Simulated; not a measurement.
# VH: a single-point run

The task is a single-point run on VH. The structure is shown as the input types it.

Computed with an electronic-structure code (DFT, r2SCAN, PAW with the program's default frozen-core files, scalar-relativistic, unless a step's input says otherwise).

1 further run of the same task is left out (it didn't finish).

### 1 The system as given

Symmetry: Fm-3m, No. 225, cubic system. The conventional cell has a = 3.568 Å, b = 3.568 Å, c = 3.568 Å, α = 90.00°, β = 90.00°, γ = 90.00°. V (site symmetry m-3m) is surrounded by 6 H at 1.78 Å. H (site symmetry m-3m) is surrounded by 6 V at 1.78 Å.

Structure file:

```cif
data_structure
_symmetry_space_group_name_H-M 'P 1'
_symmetry_Int_Tables_number 1
_cell_length_a 2.5232
_cell_length_b 2.5232
_cell_length_c 2.5232
_cell_angle_alpha 60.000
_cell_angle_beta 60.000
_cell_angle_gamma 60.000
_cell_volume 11.36
loop_
_atom_site_label
_atom_site_type_symbol
_atom_site_fract_x
_atom_site_fract_y
_atom_site_fract_z
_atom_site_occupancy
V1 V 0.00000 0.00000 0.00000 1
H1 H 0.50000 0.50000 0.50000 1
```

### 2 The run

input.yaml

```yaml
crystal:
  lattice:
    - [0.0, 1.7841885347, 1.7841885347]
    - [1.7841885347, 0.0, 1.7841885347]
    - [1.7841885347, 1.7841885347, 0.0]
  atoms:
    - { symbol: V, position: [0.0, 0.0, 0.0] }
    - { symbol: H, position: [0.5, 0.5, 0.5] }
kpoints:
  mp_grid: { grid: [16, 16, 16] }
  band_path:
    path:
      - [0.0, 0.0, 0.0]
      - [0.5, 0.0, 0.5]
      - [0.625, 0.25, 0.625]
      - [0.375, 0.375, 0.75]
      - [0.0, 0.0, 0.0]
      - [0.5, 0.5, 0.5]
      - [0.5, 0.25, 0.75]
      - [0.5, 0.0, 0.5]
    npoints: 6
scf:
  occupations: { method: fermi_dirac, width: 0.05 }
  convergence: { dr2_threshold: 1.0e-20 }
  max_iter: 100
hamiltonian:
  xc: r2scan
  pseudopotentials: { kind: paw }
output:
  forces: true
  stress: true
  eigenvalues: true
  efg: { contact_densities: true }
  populations: true
```

Launch:

```bash
> dft run input.yaml --threads 1 --pin off --max-ram 2048MiB --backend cpu --events-out ev --progress --plain --runs-dir out
```

What happens when this is run?

The run converged and reported no error. It gives a pressure of 104 GPa, which is large; a structure far from rest gives such values too, whatever the setting.

Look at the input: scf.convergence.dr2_threshold is 1.0e-20. The risk: threshold needlessly tight. Once met, so tight a threshold does no harm; it costs cycles.

Run again and compare: delete scf.convergence.dr2_threshold (the default then holds).

Of two timed runs behind this (inputs of 2 atoms), the shorter took 8.5 s of wall time and the longer 10 s, on one thread of Arm Neoverse N1. The hosts were shared, and the program was a development build.
